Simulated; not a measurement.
Input and command of a plane-wave DFT calculation:

```yaml
crystal:
  lattice:
    - [2.4627088143, 0.002212767, -0.2326798567]
    - [-1.2222279477, 2.138014376, 0.232664754]
    - [-0.9415886268, -0.8838372576, 3.134373072]
  atoms:
    - { symbol: B, position: [0.9913389226, 0.9915722446, -0.0057028328] }
    - { symbol: "N", position: [0.6568100774, 0.3243117554, 0.9925078328] }
basis:
  ecutwfc: 420
kpoints:
  mp_grid: { grid: [12, 12, 12] }
hamiltonian:
  xc: pbe
  dispersion: d3bj
scf:
  occupations: { method: gaussian, width: 0.02 }
output:
  forces: true
  stress: true
  eigenvalues: true
  write_density: true
  write_potential: true
  elf: true
  volumetric_format: npy
relax:
  adjacent_minimum: "off"
  f_tol: 0.01
  max_steps: 30
  cell: { stress_tol: 0.1, fix: [volume] }
```

```bash
dft run input.yaml --threads 1 --pin off --max-ram 2560MiB --backend cpu --events-out ev --progress --plain --runs-dir out
```

Processor: Arm Neoverse V1, 1 thread, on a host shared with other jobs.

Problem. Estimate time, memory and problem size.

Solution. About 57 s on 1 thread of Arm Neoverse V1, on a shared host, peak memory 0.39 GiB. It solves 8 bands at 476 k points (the mesh reduced by the symmetry that the task leaves, which can be less than the crystal's) with about 305 plane waves, in 27 SCF iterations over 6 ionic steps.
